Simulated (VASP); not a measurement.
Runs of VASP 6.6.1 on YSb. It takes space group Fm-3m (No. 225, cubic). Conventional cell: a = 6.190 Å, b = 6.190 Å, c = 6.190 Å, α = 90.00°, β = 90.00°, γ = 90.00°. Sb (site symmetry m-3m) is surrounded by 6 Y at 3.10 Å. Y (site symmetry m-3m) has 6 Sb at 3.10 Å as nearest neighbours. 

```tsv
task	level	spin	cell	k mesh	cutoff (eV)	smearing	gap on the mesh (eV)	pressure (GPa)	relaxed volume (Å³/atom)
relaxation of cell and atoms	PW91	off	relaxed	8 × 8 × 8	600	fermi-dirac 0.05 eV	none	0.0	(b)
relaxation of cell and atoms	revPBE	off	relaxed	8 × 8 × 8	600	fermi-dirac 0.05 eV	none	0.0	30.48
single point	PBE	off	as given	8 × 8 × 8	520	gaussian 0.011 eV	none	0.5	-
relaxation of cell and atoms	RPBE	off	relaxed	8 × 8 × 8	600	fermi-dirac 0.05 eV	none	0.0	(a)
relaxation of cell and atoms	BLYP	off	relaxed	8 × 8 × 8	600	fermi-dirac 0.05 eV	none	0.0	31.53
relaxation of cell and atoms	AM05	off	relaxed	8 × 8 × 8	600	fermi-dirac 0.05 eV	none	0.0	28.69
band structure	RPBE	off	as given	8 × 8 × 8	520	fermi-dirac 0.05 eV	-	2.1	-
band structure	PW91	off	as given	8 × 8 × 8	520	fermi-dirac 0.05 eV	-	0.5	-
```

Alike in all rows: potentials or basis VASP PAW PBE potentials, release 64 (Sb, Y_sv).

Estimate the missing entries.

(a) 30.70; (b) 29.90.

Caveats: the PAW data sets were made with another functional, which shifts forces and pressure a little (some runs); spin-orbit coupling is left out, which moves the levels of the heavy elements (some runs).

A k mesh can miss the band edges, and the runs leave out spin-orbit coupling on Sb, Y.

A gap of «none» marks a metal or a gap under the smearing width.

Timing: 8 timed runs behind this (inputs of 2 atoms) took 17 s to 3.2 min of wall time each (median 72 s), on one MPI rank of AMD EPYC 9R45 (Zen 5) or Intel Xeon Platinum 8259CL (Skylake/Cascade Lake). Of these: PBE single point, 17 s; revPBE cell relaxation, 50 s; PW91 band structure, 64 s; RPBE band structure, 80 s; PW91 cell relaxation, 2.8 min; BLYP cell relaxation, 3.2 min. Launch command: `mpirun -np 1 vasp_std > vasp.out`. This isn't a like-for-like benchmark. The hosts were shared with other jobs.
